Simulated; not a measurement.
Si₃N₄ (I-43d) from a database of computed structures was put through the program (plane waves). The geometry is the r2SCAN minimum.

Structure:
```
Si N
1.0
    -3.22138    3.22138    3.22138
     3.22138   -3.22138    3.22138
     3.22138    3.22138   -3.22138
Si N
6 8
Direct
  0.37500 0.25000 0.62500
  0.62500 0.37500 0.25000
  0.87500 0.12500 0.75000
  0.25000 0.62500 0.37500
  0.75000 0.87500 0.12500
  0.12500 0.75000 0.87500
  0.50000 0.00000 0.06251
  0.56251 0.50000 0.00000
  0.93749 0.93749 0.93749
  0.00000 0.56251 0.50000
  0.43749 0.43749 0.43749
  0.00000 0.06251 0.50000
  0.50000 0.00000 0.56251
  0.06251 0.50000 0.00000
```

What the program printed (shortened):
```
Functional definition: r2SCAN
  parameter k0 = 0.174
  parameter k1 = 0.065
  parameter a1 = 4.9479
  exchange = r2scan_x(k0 = k0, k1 = k1, a1 = a1)
  correlation = r2scan_c
Crystal: 14 atoms, lattice volume = 133.716 Å³
Basis set: ecut = 500 eV, 3367 PW (Γ)
Bands: 46, of which v1, the nominal top of the filled ones, is band 32 counted from 1 (31 counted from 0)
Symmetry: 24 space group operations
k-points: 46 of 216 (irreducible under 4 space group operations, time reversal used)
SCF 1 converged in 9 iterations: F = -6929.458454 eV  dr2 = 3.87e-13
Free energy (F): -6929.458454 eV
Fermi energy:    9.288307 eV
--- Dielectric response (ions clamped): 1 representative field direction + reference, on 46 of 216 k-points ---
  ε∞ (high-frequency dielectric tensor):
        4.373779     0.000000     0.000000
        0.000000     4.373779     0.000000
        0.000000     0.000000     4.373779
  Born effective charges Z* (e; rows j = field, columns β = displacement):
    site 0:
         3.35659    0.00000   -0.00718
         0.00000    3.53011    0.00000
         0.00718    0.00000    3.35659
    site 1:
         3.35659    0.00718    0.00000
        -0.00718    3.35659    0.00000
         0.00000    0.00000    3.53011
    site 2:
         3.35659   -0.00718    0.00000
         0.00718    3.35659    0.00000
         0.00000    0.00000    3.53011
    site 3:
         3.53011    0.00000    0.00000
         0.00000    3.35659    0.00718
         0.00000   -0.00718    3.35659
    site 4:
         3.53011    0.00000    0.00000
         0.00000    3.35659   -0.00718
         0.00000    0.00718    3.35659
    site 5:
         3.35659    0.00000    0.00718
         0.00000    3.53011    0.00000
        -0.00718    0.00000    3.35659
    site 6:
        -2.56082    0.36464   -0.41239
         0.41239   -2.56082   -0.36464
        -0.36464   -0.41239   -2.56082
    site 7:
        -2.56082   -0.41239   -0.36464
        -0.36464   -2.56082    0.41239
        -0.41239    0.36464   -2.56082
    site 8:
        -2.56082    0.41239    0.36464
         0.36464   -2.56082    0.41239
         0.41239    0.36464   -2.56082
    site 9:
        -2.56082   -0.41239    0.36464
        -0.36464   -2.56082   -0.41239
         0.41239   -0.36464   -2.56082
    site 10:
        -2.56082    0.36464    0.41239
         0.41239   -2.56082    0.36464
         0.36464    0.41239   -2.56082
    site 11:
        -2.56082   -0.36464    0.41239
        -0.41239   -2.56082   -0.36464
         0.36464   -0.41239   -2.56082
    site 12:
        -2.56082    0.41239   -0.36464
         0.36464   -2.56082   -0.41239
        -0.41239   -0.36464   -2.56082
    site 13:
        -2.56082   -0.36464   -0.41239
        -0.41239   -2.56082    0.36464
        -0.36464    0.41239   -2.56082
```

Task: What input produced it? Give the YAML.

Result:
```yaml
crystal:
  # lattice and atoms as above
kpoints:
  mp_grid: { grid: [6, 6, 6] }
hamiltonian:
  xc: r2scan
scf:
  occupations: { method: fixed }
dielectric: {}
```
A response with clamped ions alone is the dielectric block. This is the file that was run, less any keys that only write grids; thresholds and some counts can't be read off the log exactly.

Wall time 37 s on 1 × NVIDIA H100 80GB HBM3 with 2 threads of AMD EPYC 7R13 Processor (Zen 3), on a shared host, load about 3.4 per core; peak host memory 3.9 GiB.

No spin polarisation and no zero-point or thermal motion.

For a response run the program warns that the ground state's bands aren't all converged, so ε∞ carries an extra error.
